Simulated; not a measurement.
# LiPd: one crystal by all-electron and frozen-core methods

The same cell of LiPd is computed with LAPW, all electrons, PAW with frozen cores and datasets made for this crystal, to set the results side by side.

Computed with an electronic-structure code (DFT PBE, scalar-relativistic, unless a step's input says otherwise).

**1. The starting structure**

Symmetry: P-6m2, No. 187, hexagonal system. The conventional cell has a = 2.767 Å, b = 2.767 Å, c = 4.149 Å, α = 90.00°, β = 90.00°, γ = 120.00°. Li (site symmetry -6m2) is surrounded by 6 Pd at 2.62 Å and 6 Li at 2.77 Å. Pd (site symmetry -6m2) is surrounded by 6 Li at 2.62 Å and 6 Pd at 2.77 Å.

Structure file:

```cif
data_structure
_symmetry_space_group_name_H-M 'P-6m2'
_symmetry_Int_Tables_number 187
_cell_length_a 2.7670
_cell_length_b 2.7670
_cell_length_c 4.1490
_cell_angle_alpha 90.000
_cell_angle_beta 90.000
_cell_angle_gamma 120.000
_cell_volume 27.51
loop_
_atom_site_label
_atom_site_type_symbol
_atom_site_symmetry_multiplicity
_atom_site_Wyckoff_symbol
_atom_site_fract_x
_atom_site_fract_y
_atom_site_fract_z
_atom_site_occupancy
Li1 Li 1 e 0.66667 0.33333 0.00000 1
Pd1 Pd 1 b 0.00000 0.00000 0.50000 1
```

The file gives the conventional cell by its symmetry; the runs use the cell typed in the input.

The structure is an experimental refinement, used without relaxation.

Atoms are numbered in the order of the input: Li1, Pd2.

**2. LAPW, all electrons**

input.yaml

```yaml
crystal:
  lattice:
    - [2.7669990074, 0.0, 0.0]
    - [-1.3834995037, 2.3962914327, 0.0]
    - [0.0, 0.0, 4.149]
  atoms:
    - { symbol: Li, position: [0.6666666667, 0.3333333333, 0.0] }
    - { symbol: Pd, position: [0.0, 0.0, 0.5] }
kpoints:
  mp_grid: { grid: [14, 14, 8] }
  band_path:
    path:
      - [0.0, 0.0, 0.0]
      - [0.5, 0.0, 0.0]
      - [0.3333333333, 0.3333333333, 0.0]
      - [0.0, 0.0, 0.0]
      - [0.0, 0.0, 0.5]
      - [0.5, 0.0, 0.5]
      - [0.3333333333, 0.3333333333, 0.5]
      - [0.0, 0.0, 0.5]
      - [0.5, 0.0, 0.5]
    npoints: 14
scf:
  occupations: { method: fermi_dirac, width: 0.05 }
hamiltonian:
  xc: pbe
  pseudopotentials: { kind: all_electron, lapw: { basis_error: 0.00025 } }
output:
  forces: true
  stress: true
  eigenvalues: true
  fatbands: true
  populations: true
  dos: { projected: true, de: 0.2, e_range: [-14, 8] }
```

Run with:

```
$ dft run input.yaml --threads 1 --pin off --max-ram 2048MiB --backend cpu --events-out ev --progress --plain --runs-dir out
```

What it wrote:

```text
Li: projections on atomic orbitals take those of the free atom 1s2 2s1, of charge +0.00 (hamiltonian.pseudopotentials.projection_atoms)
Pd: projections on atomic orbitals take those of the free atom 1s2 2s2 2p6 3s2 3p6 3d10 4s2 4p6 4d10, of charge +0.00 (hamiltonian.pseudopotentials.projection_atoms)
LAPW: plane waves up to 8.910 Å⁻¹, error target 2.5e-4 eV per atom; small_component_spin mean_spin; Li in spheres of 1.235 Å, 3 of its electrons in bands, Dirac shells []; Pd in spheres of 1.383 Å, 28 of its electrons in bands, Dirac shells []
Engine: dft
Pseudopotentials: kind: all_electron
Pseudopotential: Li, LAPW, valence charge 3, Koelling and Harmon's equation, gaussian nucleus
Pseudopotential: Pd, LAPW, valence charge 28, Koelling and Harmon's equation, gaussian nucleus
Functional definition: PBE
  parameter kappa = 0.804
  parameter beta = 0.06672455060314922
  exchange = pbe_x(kappa = kappa, mu = beta*pi^2/3)
  correlation = pbe_c(beta = beta)
Crystal: 2 atoms, lattice volume = 27.510 Å³
Basis set: ecut = 302.45195251596874 eV, 311 PW (Γ), exchange–correlation at level 2
Bands: 20, of which v1, the nominal top of the filled ones, is band 16 counted from 1 (15 counted from 0)
Symmetry: 12 space group operations
Space group: P-6m2 (ITA 187), of the structure as read, at distance tolerance 3.0e-5 Å
k-points: 120 of 1568 (time reversal used)
Non-local potential: Li, projectors of the file, none
Non-local potential: Pd, projectors of the file, none
Initial density: superposition of atomic densities (chi_scale 0.1, normalization cell, long waves kept (reshape's long-wave potential 0.00 eV rms))
Initial wavefunctions: plane waves of lowest kinetic energy (no species holds an atomic orbital)
Functional: x = pbe(κ = 0.804, μ = 0.2195149727645171), c = pbe(β = 0.06672455060314922)
iter 1 solved again at ethr=1.57e-2 eV; its pass at ethr=1.00e-1 eV (dr2=4.86e0 eV) is discarded
SCF iter   1: F=—  HF=-137514.828607 eV  |F-HF|=—  |Δ(HF+E_count)|=         —  Δρ=8.70e-2  dr2=4.86e0  ethr=1.57e-2  ⟨swp⟩=2.0  Hψ=15275  notcnv=0
preconditioner: auto → none  [metal: Δε(μ)=0.111 eV  Ē_g=8.977 eV  σ=0.050 eV  W_gap=0.50  n_scr=8 (ndim 8)  ℏωp=23.5 eV  f_vac=0.000  D(μ)=0.52/eV (n_scr^D=2)  sad-step TF]
SCF iter   2: F=—  HF=-137514.650407 eV  |F-HF|=—  |Δ(HF+E_count)|=   1.78e-1  Δρ=3.89e-2  dr2=8.05e-1  ethr=1.57e-2  ⟨swp⟩=3.0  Hψ=6769  notcnv=0
iter 3 solved again at ethr=2.43e-4 eV; its pass at ethr=2.60e-3 eV (dr2=7.53e-2 eV) is discarded
SCF iter   3: F=—  HF=-137512.306221 eV  |F-HF|=—  |Δ(HF+E_count)|=    2.34e0  Δρ=8.98e-3  dr2=7.54e-2  ethr=2.43e-4  ⟨swp⟩=2.0  Hψ=11662  notcnv=0
SCF iter   4: F=—  HF=-137512.249867 eV  |F-HF|=—  |Δ(HF+E_count)|=         —  Δρ=4.41e-3  dr2=6.55e-3  ethr=2.43e-4  ⟨swp⟩=2.1  Hψ=7099  notcnv=0
the basis was enlarged: its passes take 804.0 KiB over the memory plan, 1 of 1 planned eigensolver slots
SCF iter   5: F=—  HF=-137512.248727 eV  |F-HF|=—  |Δ(HF+E_count)|=   1.14e-3  Δρ=5.59e-4  dr2=1.98e-4  ethr=2.11e-5  ⟨swp⟩=2.1  Hψ=6813  notcnv=0
SCF iter   6: F=—  HF=-137512.248605 eV  |F-HF|=—  |Δ(HF+E_count)|=   1.22e-4  Δρ=1.61e-4  dr2=1.62e-5  ethr=6.39e-7  ⟨swp⟩=2.1  Hψ=6576  notcnv=0
SCF iter   7: F=—  HF=-137512.248601 eV  |F-HF|=—  |Δ(HF+E_count)|=   4.00e-6  Δρ=6.38e-5  dr2=3.04e-6  ethr=5.22e-8  ⟨swp⟩=2.0  Hψ=6565  notcnv=0
SCF iter   8: F=—  HF=-137512.248600 eV  |F-HF|=—  |Δ(HF+E_count)|=   1.19e-6  Δρ=1.39e-5  dr2=1.68e-7  ethr=9.81e-9  ⟨swp⟩=2.0  Hψ=6564  notcnv=0
SCF iter   9: F=-137512.248600 eV  HF=-137512.248600 eV  |F-HF|=3.26e-9  |Δ(HF+E_count)|=   5.40e-8  Δρ=1.77e-6  dr2=2.66e-9  ethr=5.43e-10  ⟨swp⟩=2.0  Hψ=6564  notcnv=0
SCF 1 converged in 9 iterations: F = -137512.248600 eV  dr2 = 2.66e-9
NSCF: frozen V_eff on 113 k-points
SCF converged after 9 iterations
Free energy (F): -137512.248600 eV
Harris-Foulkes:  -137512.248600 eV  (|F-HF|=3.26e-9)
Internal energy: -137512.245355 eV  (E = F + TS)
E sigma→0 (E₀):  -137512.246977 eV
Entropy (-TS):   -0.003245 eV (-1.622 meV/atom)
Fermi energy:    12.681545 eV
--- Per-component energies (eV) ---
  E_band       = -3436.577092
  E_kinetic    = 143501.440767
  E_xc         = -3974.782456
  E_electrostatic = -277038.903666  (all electrons and nuclei)
  E_smearing   = -0.003245  (= −TS)
  E_closure    = 0.000000  (closes the sum)
  E_atoms      = -137505.746714  (free atoms, spherical and without spin; not in F)
  Σ components = -137512.248600   (vs F -137512.248600, Δ=0.00e0)
  Basis errors (estimates in eV, not in F): energy 4.2e-5 per atom: plane waves 2.9e-5 (1.5e-5 summed), levels above the bands 5.1e-102, relativity 3.2e-9, radial functions 1.4e-5, core shells 4.6e-8; eigenvalues (radial functions only) 6.3e-7; not estimated: angular momenta, meshes, grids; target (lapw.basis_error) 2.5e-4; muffin-tin radii Li 1.235 Å, Pd 1.383 Å
--- Forces (eV/Å), atoms counted from 1 ---
  atom   1  Li     0.00000000    -0.00000000     0.00000000
  atom   2  Pd     0.00000000     0.00000000     0.00000000
  max |Σ_I F_I| component: 9.25e-18 eV/Å
--- Stress (GPa, compression-positive) ---
        2.754456       0.000000       0.000000
        0.000000       2.754456       0.000000
        0.000000       0.000000       1.439955
  P = ⅓ Tr σ = 2.3163 GPa (23.163 kbar)
--- Band table (eV; the first three rows and the last of 120) ---
  k-point 0: bands = ["-311.6528", "-311.6312", "-311.6312", "-311.6256", "-311.6256", "-71.3816", "-37.1009", "-36.9654", "-36.9654", "-32.9370", "6.7787", "8.8024", "10.1379", "10.1379", "11.6280", "11.6280", "13.9044", "20.3080", "29.1358", "29.1358"]
  k-point 1: bands = ["-311.6528", "-311.6312", "-311.6312", "-311.6256", "-311.6256", "-71.3816", "-37.1015", "-36.9654", "-36.9654", "-32.9363", "6.8393", "8.8681", "10.1399", "10.1399", "11.6206", "11.6206", "13.4394", "20.9572", "29.1493", "29.1493"]
  k-point 2: bands = ["-311.6528", "-311.6312", "-311.6312", "-311.6256", "-311.6256", "-71.3816", "-37.1031", "-36.9654", "-36.9654", "-32.9345", "6.9854", "9.0933", "10.1448", "10.1448", "11.6027", "11.6027", "12.4209", "22.5201", "29.1474", "29.1474"]
  k-point 119: bands = ["-311.6528", "-311.6312", "-311.6312", "-311.6256", "-311.6256", "-71.3436", "-37.1953", "-37.1506", "-37.0581", "-32.8939", "9.3176", "9.5938", "9.8702", "10.2793", "11.0622", "15.5612", "18.3184", "18.3666", "19.6803", "21.0327"]
--- Löwdin populations: 2 sites ---
  site symbol       q [e]
     0     Li      2.9335
     1     Pd     45.5836
  spilling = 0.009855 (of n_electrons = 49.000000)
```

Run time: 89 s. Hardware: 1 thread of Arm Neoverse N1, shared host; peak memory 0.46 GiB.

In short: pressure 2.32 GPa; no gap.

At the corners of the path (eV, zero at the Fermi level):

| point | band 13 | band 14 | band 15 | band 16 | band 17 | band 18 | band 19 |
| --- | --- | --- | --- | --- | --- | --- | --- |
| Γ | -2.54 | -2.54 | -1.05 | -1.05 | 1.22 | 7.63 | 16.45 |
| M | -2.82 | -1.53 | 0.02 | 0.82 | 3.65 | 7.97 | 9.85 |
| K | -2.79 | -2.77 | -2.55 | 3.22 | 3.87 | 6.40 | 11.25 |
| Γ | -2.54 | -2.54 | -1.05 | -1.05 | 1.22 | 7.63 | 16.45 |
| A | -2.53 | -2.53 | -2.12 | -1.10 | -1.10 | 13.22 | 15.24 |
| L | -1.65 | -1.65 | 0.02 | 1.43 | 1.82 | 6.50 | 7.76 |
| H | -2.85 | -2.63 | -1.62 | 3.00 | 5.52 | 6.15 | 7.21 |
| A | -2.53 | -2.53 | -2.12 | -1.10 | -1.10 | 13.22 | 15.24 |
| L | -1.65 | -1.65 | 0.02 | 1.43 | 1.82 | 6.50 | 7.76 |

States per cell, counted by energy window (eV from the Fermi level, on a grid of 0.20 eV):

```
from  to  total  Pd 4d  Li 2s
  -6  -5   0.14   0.03   0.08
  -5  -4   1.01   0.72   0.21
  -4  -3   2.78   2.52   0.20
  -3  -2   3.13   2.79   0.19
  -2  -1   3.08   2.85   0.11
  -1   0   0.79   0.62   0.10
   0   1   0.57   0.21   0.21
   1   2   0.73   0.12   0.27
   2   3   0.64   0.05   0.14
   3   4   0.47   0.02   0.06
   4   5   0.51   0.02   0.06
```

**3. PAW with frozen cores**

input.yaml: that of step 2 with these lines changed.

```diff
@@ -26,3 +26,3 @@
   xc: pbe
-  pseudopotentials: { kind: all_electron, lapw: { basis_error: 0.00025 } }
+  pseudopotentials: { kind: paw }
 output:
@@ -31,4 +31,9 @@
   eigenvalues: true
-  fatbands: true
+  efg: { contact_densities: true }
   populations: true
+  bader: true
   dos: { projected: true, de: 0.2, e_range: [-14, 8] }
+  write_density: true
+  write_potential: true
+  elf: true
+  volumetric_format: npy
```

Run with:

```
$ dft run input.yaml --threads 1 --pin off --max-ram 2048MiB --backend cpu --events-out ev --progress --plain --runs-dir out
```

What it wrote:

```text
Pd: output.efg is read without spin–orbit coupling, which moves field gradients at and beside such atoms by some per cent and up to a factor of two; PAW files take it under magnetization.noncollinear and magnetization.spin_orbit
[... 1 set-up line as earlier in the session ...]
Pseudopotentials: kind: paw
Pseudopotential: Li, paw, valence charge 3, recommended cutoff 420 eV (normal)
Pseudopotential: Pd, paw, valence charge 18, recommended cutoff 420 eV (normal)
[... 5 set-up lines as earlier in the session ...]
Crystal: 2 atoms, lattice volume = 27.510 Å³
Basis set: ecut = 420 eV, 565 PW (Γ), exchange–correlation on 40×40×60 points (8 copies of the dense FFT grid, shifted against one another)
Bands: 15, of which v1, the nominal top of the filled ones, is band 11 counted from 1 (10 counted from 0)
[... 2 set-up lines as earlier in the session ...]
k-points: 120 of 1568 (time reversal used)
Non-local potential: Li, projectors of the file, l = 0: 3, l = 1: 2, l = 2: 1
Non-local potential: Pd, projectors of the file, l = 0: 2, l = 1: 2, l = 2: 2, l = 3: 1
PAW form: soft (Blöchl's): semilocal exchange-correlation on the pseudo side does not see the compensation charge
PAW one-centre angular grid: Li, 110 points (default); XC on 64 Gauss nodes
PAW one-centre angular grid: Pd, 590 points (default); XC on 64 Gauss nodes
Initial density: superposition of atomic densities (neutral atoms: chi_scale 0, normalization atom), corrected by the library's trained network
Initial wavefunctions: pseudopotential atomic-orbital guess
[... 1 set-up line as earlier in the session ...]
SCF iter   1: F=—  HF=-7178.420732 eV  |F-HF|=—  |Δ(HF+E_count)|=         —  Δρ=3.09e-3  dr2=2.39e-3  ethr=1.77e-3  ⟨swp⟩=5.7  Hψ=9792  notcnv=0
preconditioner: auto → none  [metal: Δε(μ)=0.006 eV  Ē_g=10.313 eV  σ=0.050 eV  W_gap=0.03  n_scr=2 (ndim 8)  ℏωp=23.5 eV  f_vac=0.000  D(μ)=0.37/eV (n_scr^D=2)  sad-step TF]
SCF iter   2: F=—  HF=-7178.420638 eV  |F-HF|=—  |Δ(HF+E_count)|=   9.37e-5  Δρ=1.72e-3  dr2=9.76e-4  ethr=1.14e-5  ⟨swp⟩=1.1  Hψ=2780  notcnv=0
SCF iter   3: F=—  HF=-7178.420572 eV  |F-HF|=—  |Δ(HF+E_count)|=   6.53e-5  Δρ=4.11e-4  dr2=6.34e-5  ethr=4.65e-6  ⟨swp⟩=1.0  Hψ=1768  notcnv=0
SCF iter   4: F=—  HF=-7178.420580 eV  |F-HF|=—  |Δ(HF+E_count)|=   7.48e-6  Δρ=9.03e-5  dr2=7.12e-7  ethr=3.02e-7  ⟨swp⟩=2.3  Hψ=2375  notcnv=0
iter 5 did not close the SCF: its close was put off for the readings that it lacked (scf_convergence_deferred on its scf_iter line)
SCF iter   5: F=-7178.420580 eV  HF=-7178.420580 eV  |F-HF|=3.35e-8  |Δ(HF+E_count)|=   4.41e-7  Δρ=1.69e-5  dr2=4.38e-8  ethr=3.39e-9  ⟨swp⟩=2.0  Hψ=2999  notcnv=0
SCF iter   6: F=-7178.420580 eV  HF=-7178.420580 eV  |F-HF|=1.81e-10  |Δ(HF+E_count)|=   9.29e-9  Δρ=2.13e-6  dr2=4.45e-10  ethr=2.09e-10  ⟨swp⟩=5.5  Hψ=9384  notcnv=0
SCF 1 converged in 6 iterations: F = -7178.420580 eV  dr2 = 4.45e-10
NSCF: frozen V_eff on 113 k-points
SCF converged after 6 iterations
Free energy (F): -7178.420580 eV
Harris-Foulkes:  -7178.420580 eV  (|F-HF|=1.81e-10)
Internal energy: -7178.417343 eV  (E = F + TS)
E sigma→0 (E₀):  -7178.418961 eV
Entropy (-TS):   -0.003238 eV (-1.619 meV/atom)
Fermi energy:    11.862514 eV
--- Per-component energies (eV) ---
  E_band       = -337.470402
  E_kinetic    = 538.329537
  E_local      = -2723.915896  (includes V_loc(G=0)·N_el)
  E_nonlocal   = 183.510586
  E_hartree    = 1117.064932
  E_xc         = -180.205998
  E_vxc        = -226.461345  (∫ρ·V_xc dr)
  E_paw        = -3771.666465  (= ΣΔE_a)
  E_vpaw       = -343.063701  (= ΣTr[D̂ρ^β])
  E_aug_tail   = 0.000228  (compensation charges beyond the density's cutoff)
  E_ewald      = -2341.534267
  E_smearing   = -0.003238  (= −TS)
  E_closure    = 0.000000  (closes the sum)
  Σ components = -7178.420580   (vs F -7178.420580, Δ=0.00e0)
--- Forces (eV/Å), atoms counted from 1 ---
  atom   1  Li    -0.00000000    -0.00000000     0.00000000
  atom   2  Pd     0.00000000     0.00000000     0.00000000
  max |Σ_I F_I| component: 2.31e-17 eV/Å
--- Stress (GPa, compression-positive) ---
        2.803829       0.000000       0.000000
        0.000000       2.803829       0.000000
        0.000000       0.000000       1.441042
  P = ⅓ Tr σ = 2.3496 GPa (23.496 kbar)
--- PAW observables at the nuclei: V_zz in 10²¹ V/m², potentials from the cell's mean, atoms counted from 1 ---
  atom   1  Li V_zz =    -0.205811   η = 0.0000   by run symmetry: allowed
            electrostatic potential = -174.204850 V   contact ρ = 94.823552 e/Å³
  atom   2  Pd V_zz =    +9.826558   η = 0.0000   by run symmetry: allowed
            electrostatic potential = -7246.906777 V   contact ρ = 865669.105347 e/Å³
--- Band table (eV; the first three rows and the last of 120) ---
  k-point 0: bands = ["-72.2038", "-37.9227", "-37.7868", "-37.7868", "-33.7614", "5.9591", "7.9837", "9.3187", "9.3187", "10.8083", "10.8083", "13.0858", "19.4880", "28.3165", "28.3165"]
  k-point 1: bands = ["-72.2037", "-37.9233", "-37.7868", "-37.7868", "-33.7606", "6.0201", "8.0491", "9.3207", "9.3207", "10.8009", "10.8009", "12.6208", "20.1366", "28.3303", "28.3303"]
  k-point 2: bands = ["-72.2037", "-37.9249", "-37.7867", "-37.7867", "-33.7588", "6.1671", "8.2739", "9.3256", "9.3256", "10.7830", "10.7830", "11.6021", "21.6981", "28.3290", "28.3290"]
  k-point 119: bands = ["-72.1658", "-38.0164", "-37.9717", "-37.8800", "-33.7181", "8.4993", "8.7757", "9.0513", "9.4608", "10.2427", "14.7429", "17.5026", "17.5503", "18.8550", "20.2068"]
--- Löwdin populations: 2 sites ---
  site symbol       q [e]
     0     Li      2.9242
     1     Pd     17.5828
  spilling = 0.023477 (of n_electrons = 21.000000)
--- Bader charges: 2 sites ---
  site symbol  charge [e]  shift [e]
     0     Li      0.8295     0.0008
     1     Pd     -0.8295     0.0008
  estimated error of the sums over rays = 7.9e-5 e
```

Wall time 29 s (1 thread of Arm Neoverse N1, shared host); peak memory 0.37 GiB.

In short: pressure 2.35 GPa; no gap; Vzz Li1 -0.21 (η = 0.00), Pd2 9.83 (η = 0.00) (10²¹ V/m²).

| atom | Bader charge (e) | basin volume (Å³) |
| --- | --- | --- |
| Li1 | +0.83 | 3.49 |
| Pd2 | -0.83 | 24.02 |

Density in a lattice plane of the grid's cell (edges 2.77 and 4.15 Å, at 0.000 of the third edge), which holds Pd.

Ten even steps from '0' (0.07 e/Å³) to '9' (13.78 e/Å³):
```
0000000000000000
0000000000000000
0000000000000000
0000000000000000
0000000000000000
1100000000000001
3321000000000123
7653100000001356
9874200000002478
9975210000012579
9874200000002478
7653100000001356
3321000000000123
1100000000000001
0000000000000000
0000000000000000
0000000000000000
0000000000000000
0000000000000000
0000000000000000
```
Columns run along the first of these edges and rows up along the second, over one cell in 16 and 20 even steps from the bottom left corner. Atoms in the plane (fractional): Pd at (1.00, 0.50).

ELF in the same plane.

Ten even steps from '0' (0.02) to '9' (0.52):
```
4443100000001344
5554320000013455
5555432212234555
5555544434445555
6555544444445555
8876544444445678
9998654444456899
8999864343468999
5799964343469997
4689974343479986
5799964343469997
8999864343468999
9998654444456899
8876544444445678
6555544444445555
5555544434445555
5555432212234555
5554320000013455
4443100000001344
4432100000001234
```
Columns run along the first of these edges and rows up along the second, over one cell in 16 and 20 even steps from the bottom left corner. Atoms in the plane (fractional): Pd at (1.00, 0.50).

Both are smooth fields of the valence electrons: close to the nuclei they are not physical.

**4. Datasets made for this crystal**

input.yaml: that of step 3 with these lines changed.

```diff
@@ -21,3 +21,3 @@
       - [0.5, 0.0, 0.5]
-    npoints: 14
+    npoints: 8
 scf:
@@ -26,3 +26,3 @@
   xc: pbe
-  pseudopotentials: { kind: paw }
+  pseudopotentials: { kind: all_electron, datasets: crystal }
 output:
@@ -32,8 +32 @@
   efg: { contact_densities: true }
-  populations: true
-  bader: true
-  dos: { projected: true, de: 0.2, e_range: [-14, 8] }
-  write_density: true
-  write_potential: true
-  elf: true
-  volumetric_format: npy
```

Run with:

```
$ dft run input.yaml --threads 1 --pin off --max-ram 2048MiB --backend cpu --events-out ev --progress --plain --runs-dir out
```

What it wrote, shortened:

```text
[...]
Pd: output.efg is read without spin–orbit coupling, which moves field gradients at and beside such atoms by some per cent and up to a factor of two; PAW files take it under magnetization.noncollinear and magnetization.spin_orbit
[...]
[... 1 set-up line as earlier in the session ...]
Pseudopotential: Li, paw, valence charge 3, recommended cutoff 260 eV (normal), Koelling and Harmon's equation, gaussian nucleus
Pseudopotential: Pd, paw, valence charge 18, recommended cutoff 260 eV (normal), Koelling and Harmon's equation, gaussian nucleus
[... 1 set-up line as earlier in the session ...]
[...]
Crystal: 2 atoms, lattice volume = 27.510 Å³
Basis set: ecut = 260 eV, 263 PW (Γ), exchange–correlation on 30×30×48 points (8 copies of the dense FFT grid, shifted against one another)
Bands: 15, of which v1, the nominal top of the filled ones, is band 11 counted from 1 (10 counted from 0)
[... 1 set-up line as earlier in the session ...]
[...]
--- Forces (eV/Å), atoms counted from 1 ---
  atom   1  Li     0.00000000    -0.00000000     0.00000000
  atom   2  Pd    -0.00000000     0.00000000     0.00000000
[...]
--- Stress (GPa, compression-positive) ---
        2.754654       0.000000       0.000000
        0.000000       2.754654       0.000000
        0.000000       0.000000       1.438008
  P = ⅓ Tr σ = 2.3158 GPa (23.158 kbar)
--- PAW observables at the nuclei: V_zz in 10²¹ V/m², potentials from the cell's mean, atoms counted from 1 ---
  atom   1  Li V_zz =    -0.186562   η = 0.0000   by run symmetry: allowed
            electrostatic potential = -174.204480 V   contact ρ = 94.830426 e/Å³
  atom   2  Pd V_zz =    +9.541252   η = 0.0000   by run symmetry: allowed
            electrostatic potential = -7246.998079 V   contact ρ = 865679.220413 e/Å³
--- Band table (eV; the first three rows and the last of 120) ---
  k-point 0: bands = ["-71.3815", "-37.1007", "-36.9654", "-36.9654", "-32.9369", "6.7787", "8.8026", "10.1380", "10.1380", "11.6281", "11.6281", "13.9043", "20.3081"]
[...]
```

It took 39 s on 1 thread of Arm Neoverse N1, shared host; peak memory 0.59 GiB.

In short: pressure 2.32 GPa; no gap; Vzz Li1 -0.19 (η = 0.00), Pd2 9.54 (η = 0.00) (10²¹ V/m²).

| atom | contact density (e/Å³) |
| --- | --- |
| Li1 | 94.83043 |
| Pd2 | 865679.2 |

**5. Comparison**

| method | pressure (GPa) | Vzz Li1 (10²¹ V/m²) | Vzz Pd2 (10²¹ V/m²) | SCF cycles, all passes |
| --- | --- | --- | --- | --- |
| LAPW | 2.32 | – | – | 9 |
| PAW | 2.35 | -0.21 | 9.83 | 6 |
| crystal datasets | 2.32 | -0.19 | 9.54 | 9 |

**6. Summary of results**

| quantity | value |
| --- | --- |
| pressure | LAPW 2.32, PAW 2.35, crystal datasets 2.32 GPa |
| gap (LAPW) | none |
| Bader charges (PAW) | Li1 +0.83, Pd2 -0.83 e |

In words: The pressure of 2.3 GPa pushes the cell to expand, with the atoms held in place. With 31 electrons in the bands of a cell, and no spin, a band must be partly filled: it is a metal at this level. Pd 4d carries the largest share, 70 %, of the projected states within 0.3 eV of the Fermi level. The projection holds only the free atom's occupied shells (Li 2s, Pd 4d in this range). The field gradient at Pd2, the largest by crystal datasets, is 9.83 by PAW and 9.54 by crystal datasets (10²¹ V/m²), within 5 %. Spin–orbit coupling is left out, which moves gradients at and beside heavy atoms by some per cent and at worst by a factor of two. In pressure, PAW differs from LAPW by +0.03 GPa. LAPW took about 3 times as long as PAW (89 s against 29 s, on a shared host and with the outputs that each input asks for).
